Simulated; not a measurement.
**Swapping elements in the structure of GaSe**

Theory: DFT PBE, scalar-relativistic, plane waves, PAW. Settings: 420 eV cutoff, 12×12×12 k-mesh, Gaussian smearing of 0.02 eV, no spin polarisation.

The relaxed crystal:

```cif
data_structure
_symmetry_space_group_name_H-M 'P 1'
_symmetry_Int_Tables_number 1
_cell_length_a 9.3686
_cell_length_b 9.3686
_cell_length_c 9.3686
_cell_angle_alpha 23.499
_cell_angle_beta 23.499
_cell_angle_gamma 23.499
_cell_volume 114.80
loop_
_atom_site_label
_atom_site_type_symbol
_atom_site_fract_x
_atom_site_fract_y
_atom_site_fract_z
_atom_site_occupancy
Ga1 Ga 0.95465 0.95465 0.95465 1
Ga2 Ga 0.04502 0.04502 0.04502 1
Se1 Se 0.24510 0.24510 0.24510 1
Se2 Se 0.42124 0.42124 0.42124 1
```

Each substitution replaces an element on all its sites; cell and atoms are then relaxed within the symmetry of the start. The crystals needn't be the stable forms of their compositions. Lengths are those of the primitive cell. Mesh and smearing follow each crystal's size and gap, and all runs are without spin polarisation.

**Question.** Give the relaxed structure after Ga→In.

**Answer.**
```cif
data_structure
_symmetry_space_group_name_H-M 'P 1'
_symmetry_Int_Tables_number 1
_cell_length_a 9.6053
_cell_length_b 9.6053
_cell_length_c 9.6053
_cell_angle_alpha 24.572
_cell_angle_beta 24.572
_cell_angle_gamma 24.572
_cell_volume 134.75
loop_
_atom_site_label
_atom_site_type_symbol
_atom_site_fract_x
_atom_site_fract_y
_atom_site_fract_z
_atom_site_occupancy
In1 In 0.94930 0.94930 0.94930 1
In2 In 0.05038 0.05038 0.05038 1
Se1 Se 0.23709 0.23709 0.23709 1
Se2 Se 0.42924 0.42924 0.42924 1
```
The structure is trigonal, space group R3m (No. 160). Conventional cell: a = 4.088 Å, b = 4.088 Å, c = 27.933 Å, α = 90.00°, β = 90.00°, γ = 120.00°. Around In (site symmetry 3m) lie 3 Se at 2.68 Å and 1 In at 2.82 Å. Around In (site symmetry 3m) lie 3 Se at 2.68 Å and 1 In at 2.82 Å. Se (site symmetry 3m) has 3 In at 2.68 Å as nearest neighbours. Around Se (site symmetry 3m) lie 3 In at 2.68 Å.

Run times: 3 of the runs behind this (inputs of 4 atoms) took 60 s to 9 min of wall time each, on one thread of AMD EPYC 7R43 (Zen 3) or Intel Xeon Platinum 8488C (Sapphire Rapids). Launch command: `dft run input.yaml --threads 1 --pin off --max-ram 2560MiB --backend cpu --events-out ev --progress --plain --runs-dir out`. The hosts were shared, and the program was a development build.
